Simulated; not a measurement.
# B2W: LAPW beside PAW, part 2 of 2

Does the method matter for B2W? The same cell, functional and mesh are run with LAPW, all electrons, PAW with frozen cores and all-electron PAW on datasets made for the crystal.

DFT PBE; a database cell (COD). «Crystal datasets» are all-electron PAW datasets made for this crystal. Earlier steps stand in the parts before.

## (4) All-electron PAW on datasets made for the crystal

Contents of input.yaml:

```yaml
crystal:
  lattice:
    - [3.0200014205, 0.0, 0.0]
    - [-1.5100007103, 2.6153979496, 0.0]
    - [0.0, 0.0, 3.05]
  atoms:
    - { symbol: B, position: [0.3333333333, 0.6666666667, 0.5] }
    - { symbol: B, position: [0.6666666667, 0.3333333333, 0.5] }
    - { symbol: W, position: [0.0, 0.0, 0.0] }
kpoints:
  mp_grid: { grid: [14, 14, 12] }
  band_path:
    path:
      - [0.0, 0.0, 0.0]
      - [0.5, 0.0, 0.0]
      - [0.3333333333, 0.3333333333, 0.0]
      - [0.0, 0.0, 0.0]
      - [0.0, 0.0, 0.5]
      - [0.5, 0.0, 0.5]
      - [0.3333333333, 0.3333333333, 0.5]
      - [0.0, 0.0, 0.5]
      - [0.5, 0.0, 0.5]
    npoints: 8
scf:
  occupations: { method: fermi_dirac, width: 0.05 }
hamiltonian:
  xc: pbe
  pseudopotentials: { kind: all_electron, datasets: crystal }
output:
  forces: true
  stress: true
  eigenvalues: true
  efg: { contact_densities: true }
```

What it wrote:

```text
hamiltonian.pseudopotentials.datasets: crystal makes datasets for this crystal and solves the spheres of its atoms anew in each pass: cutoff 400.0 eV, the density's 1600.0 eV; for an error of 0.50 meV an atom under PBE, 1.5 meV for the cell; an energy difference from a run of another recipe may be off by several times the error for the cell, under r2SCAN by more, where some 0.1 meV an atom stays at smaller errors; B in spheres of 0.868 Å, 3 of its electrons in bands; W in spheres of 1.376 Å, 6 of its electrons in bands, 22 on its site; only band paths and densities of states list, in semicore columns, the levels of the semicore shells that are solved separately: 4f of W, 5s of W, 5p of W
W: output.efg is read without spin–orbit coupling, which moves field gradients at and beside such atoms by some per cent and up to a factor of two; PAW files take it under magnetization.noncollinear and magnetization.spin_orbit
Engine: dft
Pseudopotentials: kind: all_electron
Pseudopotential: B, paw, valence charge 3, recommended cutoff 400 eV (normal), Koelling and Harmon's equation, gaussian nucleus
Pseudopotential: W, paw, valence charge 28, recommended cutoff 400 eV (normal), Koelling and Harmon's equation, gaussian nucleus
Functional definition: PBE
  parameter kappa = 0.804
  parameter beta = 0.06672455060314922
  exchange = pbe_x(kappa = kappa, mu = beta*pi^2/3)
  correlation = pbe_c(beta = beta)
Crystal: 3 atoms, lattice volume = 24.090 Å³
Basis set: ecut = 400 eV, 405 PW (Γ), exchange–correlation on 40×40×40 points (8 copies of the dense FFT grid, shifted against one another)
Bands: 10, of which v1, the nominal top of the filled ones, is band 6 counted from 1 (5 counted from 0)
Symmetry: 24 space group operations
Space group: P6/mmm (ITA 191), of the structure as read, at distance tolerance 2.9e-5 Å
k-points: 168 of 2352
Non-local potential: B, projectors of the file, l = 0: 1, l = 1: 1
Non-local potential: W, projectors of the file, l = 0: 1, l = 1: 1, l = 2: 2
PAW form: soft (Blöchl's): semilocal exchange-correlation on the pseudo side does not see the compensation charge
PAW one-centre angular grid: B, 110 points (default); XC on its mesh's 1929 points in the sphere
PAW one-centre angular grid: W, 590 points (default); XC on its mesh's 1823 points in the sphere
Initial density: superposition of atomic densities (neutral atoms: chi_scale 0, normalization atom)
Initial wavefunctions: pseudopotential atomic-orbital guess
Functional: x = pbe(κ = 0.804, μ = 0.2195149727645171), c = pbe(β = 0.06672455060314922)
iter 1 solved again at ethr=9.10e-2 eV; its pass at ethr=1.00e-1 eV (dr2=1.09e1 eV) is discarded
SCF iter   1: F=—  HF=-440557.775724 eV  |F-HF|=—  |Δ(HF+E_count)|=         —  Δρ=1.73e-1  dr2=1.28e1  ethr=9.10e-2  ⟨swp⟩=2.0  Hψ=10164  notcnv=0
preconditioner: auto → none  [metal: Δε(μ)=0.067 eV  Ē_g=11.505 eV  σ=0.050 eV  W_gap=0.31  n_scr=8 (ndim 8)  ℏωp=26.2 eV  f_vac=0.000  D(μ)=0.74/eV (n_scr^D=2)  sad-step TF]
SCF iter   2: F=—  HF=-440555.009399 eV  |F-HF|=—  |Δ(HF+E_count)|=    2.77e0  Δρ=7.53e-2  dr2=2.40e0  ethr=9.10e-2  ⟨swp⟩=2.0  Hψ=3368  notcnv=0  defer=1
SCF iter   3: F=—  HF=-440554.643973 eV  |F-HF|=—  |Δ(HF+E_count)|=   3.65e-1  Δρ=3.65e-2  dr2=5.37e-1  ethr=2.00e-2  ⟨swp⟩=3.5  Hψ=5052  notcnv=0  defer=1
iter 4 solved again at ethr=6.77e-5 eV; its pass at ethr=4.48e-3 eV (dr2=8.13e-3 eV) is discarded
SCF iter   4: F=—  HF=-440554.511964 eV  |F-HF|=—  |Δ(HF+E_count)|=   1.32e-1  Δρ=5.57e-3  dr2=1.09e-2  ethr=6.77e-5  ⟨swp⟩=3.4  Hψ=9251  notcnv=0  defer=17
eigensolver tolerance schedule calibrated: the retry pair's looser diagonalisation under-reported the residual by θ = 0.26 (0.14/decade); ethr = c·dr2/N_el runs at the constant in force after the calibration composes with the one it found (an armed cap, an earlier calibration), c = 5.0e-2
SCF iter   5: F=—  HF=-440554.506933 eV  |F-HF|=—  |Δ(HF+E_count)|=   5.03e-3  Δρ=2.03e-3  dr2=1.18e-3  ethr=4.59e-5  ⟨swp⟩=3.2  Hψ=3655  notcnv=0  defer=14
SCF iter   6: F=—  HF=-440554.507745 eV  |F-HF|=—  |Δ(HF+E_count)|=   8.12e-4  Δρ=1.25e-3  dr2=4.12e-4  ethr=4.93e-6  ⟨swp⟩=3.3  Hψ=5002  notcnv=0  defer=3
SCF iter   7: F=—  HF=-440554.507611 eV  |F-HF|=—  |Δ(HF+E_count)|=   1.34e-4  Δρ=3.57e-4  dr2=4.35e-5  ethr=1.73e-6  ⟨swp⟩=3.0  Hψ=3820  notcnv=0  defer=2
SCF iter   8: F=—  HF=-440554.507597 eV  |F-HF|=—  |Δ(HF+E_count)|=   1.43e-5  Δρ=7.93e-5  dr2=2.36e-6  ethr=1.83e-7  ⟨swp⟩=2.7  Hψ=2917  notcnv=0  defer=1
SCF iter   9: F=-440554.507602 eV  HF=-440554.507602 eV  |F-HF|=6.27e-8  |Δ(HF+E_count)|=   5.27e-6  Δρ=1.46e-5  dr2=7.93e-8  ethr=9.92e-9  ⟨swp⟩=3.5  Hψ=3905  notcnv=0  defer=1
SCF 1 converged in 9 iterations: F = -440554.507605 eV  dr2 = 7.93e-8
  Residual-converged pass: ⟨swp⟩=4.9  Hψ=4911  notcnv=0  max |occ|·‖R‖ = 6.4e-6 eV (tolerance 6.5e-6 eV)  dr2=8.76e-8  dr2_onsite=2.26e-8  max |Δocc| = 1.3e-8
NSCF: frozen V_eff on 65 k-points
SCF converged after 9 iterations
Free energy (F): -440554.507605 eV
Harris-Foulkes:  -440554.507605 eV  (|F-HF|=6.27e-8)
Internal energy: -440554.496385 eV  (E = F + TS)
E sigma→0 (E₀):  -440554.501995 eV
Entropy (-TS):   -0.011220 eV (-3.740 meV/atom)
Past the cutoff: the bands carry plane waves up to 1.75 times it, of which those up to 1.5 times it add -0.000218 eV an atom, each by itself; the spheres take 0.000084 eV an atom off the energy for waves past 1.75 times it
By the cutoff:   a pressure is off by up to 0.007 GPa (1.2 times the spheres' own share and the shells' term, over an atom's volume, and 0.004 GPa: a bound that held against runs at twice the plane waves)
Past the cutoffs: a stress includes 0.0030 GPa for waves and charges beyond them, in addition to the slope of what the spheres take
In the spheres:  the bands' charges fall short by 1.8e-6 e at most (sound up to 1e-3), those of shells solved beside the bands by 3.0e-7 e (sound up to 5e-4)
Fermi energy:    27.397928 eV
--- Per-component energies (eV) ---
  The terms above E_closure are by the made datasets' own strengths, without shells solved beside the bands.
--- Forces (eV/Å), atoms counted from 1 ---
  atom   1  B     -0.00000000    -0.00000000     0.00000000
  atom   2  B      0.00000000     0.00000000     0.00000000
  atom   3  W      0.00000000     0.00000000     0.00000000
  max |Σ_I F_I| component: 3.70e-17 eV/Å
--- Stress (GPa, compression-positive) ---
       31.632829       0.000000       0.000000
        0.000000      31.632829       0.000000
        0.000000       0.000000      49.248914
  P = ⅓ Tr σ = 37.5049 GPa (375.049 kbar)
  It holds what live shells' own plane waves past their cutoff add
--- PAW observables at the nuclei: V_zz in 10²¹ V/m², potentials from the cell's mean, atoms counted from 1 ---
  atom   1  B  V_zz =    +0.084737   η = 0.0000   by run symmetry: allowed
            electrostatic potential = -341.642521 V   contact ρ = 485.808982 e/Å³
  atom   2  B  V_zz =    +0.084737   η = 0.0000   by run symmetry: allowed
            electrostatic potential = -341.642521 V   contact ρ = 485.808982 e/Å³
  atom   3  W  V_zz =    +3.530418   η = 0.0000   by run symmetry: allowed
            electrostatic potential = -14818.678228 V   contact ρ = 8817586.228843 e/Å³
--- Band table (eV; the first three rows and the last of 168) ---
  k-point 0: bands = ["10.6008", "21.0917", "21.0917", "21.1982", "23.6389", "27.7814", "27.7814", "30.7449", "30.7449", "30.8603"]
  k-point 1: bands = ["10.7460", "20.8417", "21.1911", "21.1911", "23.9158", "27.1227", "27.1227", "30.3941", "30.3941", "31.0474"]
  k-point 2: bands = ["11.1676", "19.9801", "21.4881", "21.4881", "24.6034", "26.0193", "26.0193", "29.4826", "29.4826", "30.9728"]
  k-point 167: bands = ["15.1574", "15.8375", "19.9362", "20.9573", "21.3360", "29.2286", "31.0421", "31.6929", "31.9770", "32.7282"]
  guard bands above this table: 0 of the run's 10 bands, where the rule asks 2: the bands that hold charge and the lowest empty level above them stay in the table. A level can be missing at the table's top as with no guard band: raise scf.n_extra_bands
```

Wall time 59 s (1 thread, shared host).

In short: pressure 37.50 GPa; no gap; Vzz B1 0.08 (η = 0.00), W3 3.53 (η = 0.00) (10²¹ V/m²).

```csv
atom,contact density (e/Å³)
B1,485.809
W3,8817586
```

## (5) Side by side

| method | pressure (GPa) | Vzz B1 (10²¹ V/m²) | Vzz W3 (10²¹ V/m²) | SCF cycles, all passes |
| --- | --- | --- | --- | --- |
| LAPW | 37.51 | – | – | 8 |
| PAW | 37.58 | 0.06 | 3.01 | 6 |
| crystal datasets | 37.50 | 0.08 | 3.53 | 9 |

## (6) What came out

What follows sums up all 2 parts.

| quantity | value |
| --- | --- |
| pressure | LAPW 37.51, PAW 37.58, crystal datasets 37.50 GPa |
| gap (LAPW) | none |
| Bader charges (PAW) | B1 -0.56, W3 +1.12 e |

In words: The pressure of 37.5 GPa pushes the cell to expand, with the atoms held in place. There is no gap at this level; the crystal is a metal here. W 5d carries the largest share, 65 %, of the projected states within 0.3 eV of the Fermi level. The projection holds only the free atom's occupied shells (B 2s, B 2p, W 6s, W 5d in this range). The field gradient at W3, the largest by crystal datasets, is 3.01 by PAW and 3.53 by crystal datasets (10²¹ V/m²); frozen cores can miss part of the core's response. No spin–orbit coupling: at heavy atoms the gradients can be off by tens of per cent for that reason. PAW lies +0.07 GPa from LAPW in pressure. Spin-orbit coupling is left out, though the cell holds W; in elements this heavy it can shift bands and gaps by tenths of an eV.
